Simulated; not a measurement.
Runs of the program on TiCo3. Symmetry: Pm-3m, No. 221, cubic system. The conventional cell has a = 3.571 Å, b = 3.571 Å, c = 3.571 Å, α = 90.00°, β = 90.00°, γ = 90.00°. Co (site symmetry 4/mmm) has 8 Co at 2.53 Å and 4 Ti at 2.53 Å as nearest neighbours. Ti (site symmetry m-3m) has 12 Co at 2.53 Å as nearest neighbours.

```tsv
task	level	spin	cell	k mesh	smearing	gap on the mesh (eV)	pressure (GPa)	moment (μB)
single point	PBEsol	off	as given	6 × 6 × 6	fermi-dirac 0.05 eV	none	-8.2	-
single point	PBEsol	collinear, ferromagnetic start	as given	6 × 6 × 6	fermi-dirac 0.05 eV	none	-3.6	2.60
relaxation of the atoms	PBE	collinear, ferromagnetic start	atoms relaxed	6 × 6 × 6	fermi-dirac 0.05 eV	none	5.9	(a)
single point	PBE	collinear, ferromagnetic start	as given	8 × 8 × 8	gaussian 0.022 eV	none	5.6	2.57
single point	PBE	collinear, ferromagnetic start	as given	8 × 8 × 8	gaussian 0.019 eV	none	5.6	2.57
single point	PBE	collinear, ferromagnetic start	as given	8 × 8 × 8	gaussian 0.021 eV	none	5.6	2.57
single point	PBE	collinear, ferromagnetic start	as given	8 × 8 × 8	gaussian 0.025 eV	none	5.6	2.58
single point	PBEsol	collinear, antiferromagnetic start	as given	6 × 6 × 6	fermi-dirac 0.05 eV	none	-3.6	2.60
single point	PBE	collinear, ferromagnetic start	as given	8 × 8 × 8	gaussian 0.023 eV	none	5.6	2.58
single point	PBE	collinear, ferromagnetic start	as given	8 × 8 × 8	gaussian 0.024 eV	none	5.6	2.58
single point	PBE	collinear, ferromagnetic start	as given	8 × 8 × 8	gaussian 0.02 eV	none	5.6	2.57
```

Alike in all rows: potentials or basis built-in PAW; cutoff (eV) 420.

Estimate the missing entries.

(a) 2.64.

Caveats: the starting moments weren't kept (some runs); the PAW data sets come from PBE, with cores solved anew for the run's functional, which leaves a small shift of forces and pressure (some runs); the relaxation stopped at its first step, so nothing moved (some runs); the thresholds are loose for stress (some runs).

A gap of «none» marks a metal or a gap under the smearing width.

Wall times with 4 atoms in the input: PBEsol single point (3 runs), 0.57 to 4.4 s each; PBE relaxation, 1.6 s; PBE single point (7 runs), 2.1 to 2.9 s each. They ran on 2 threads of AMD EPYC 9B45 (Zen 5). Launch command: `dft run input.yaml --threads 2 --pin off --max-ram 5632MiB --backend cpu --events-out ev --progress --plain --runs-dir out`. The times give a sense of scale, and aren't a controlled comparison. The hosts were shared with other jobs. The program was a development build.
